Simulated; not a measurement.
Layered crystal of InClO, relaxed:

```cif
data_structure
_symmetry_space_group_name_H-M 'P 1'
_symmetry_Int_Tables_number 1
_cell_length_a 3.5617
_cell_length_b 4.1147
_cell_length_c 8.1412
_cell_angle_alpha 90.000
_cell_angle_beta 90.000
_cell_angle_gamma 90.000
_cell_volume 119.31
loop_
_atom_site_label
_atom_site_type_symbol
_atom_site_fract_x
_atom_site_fract_y
_atom_site_fract_z
_atom_site_occupancy
In1 In 0.00000 0.00000 0.12418 1
In2 In 0.50000 0.50000 0.87582 1
Cl1 Cl 0.00000 0.50000 0.65344 1
Cl2 Cl 0.50000 0.00000 0.34656 1
O1 O 0.50000 0.00000 0.95439 1
O2 O 0.00000 0.50000 0.04561 1
```

Level of theory: DFT PBE+D3(BJ), scalar-relativistic, plane waves, PAW. Settings: cutoff 420 eV, Γ-centred mesh 8×8×4 on the computed 6-atom cell, Gaussian smearing of 0.02 eV; no spin polarisation.

**Question.** What does it cost to take out one layer and relax it free-standing?

**Answer.** 12.9 meV/Å² (32 meV/atom). The layer's area changes by -0.2 %. The gap on the mesh goes from 2.37 eV to 2.65 eV. The layer is isolated along c and computed on a 6×6×1 mesh.

Gaps are read on the k meshes alone.

Time and hardware: of two of the runs behind this (PBE+D3(BJ) cell relaxation; inputs of 6 atoms), the shorter needed 37 s of wall time and the longer 2.1 min, on 2 threads (processor not recorded). The program was a development build.
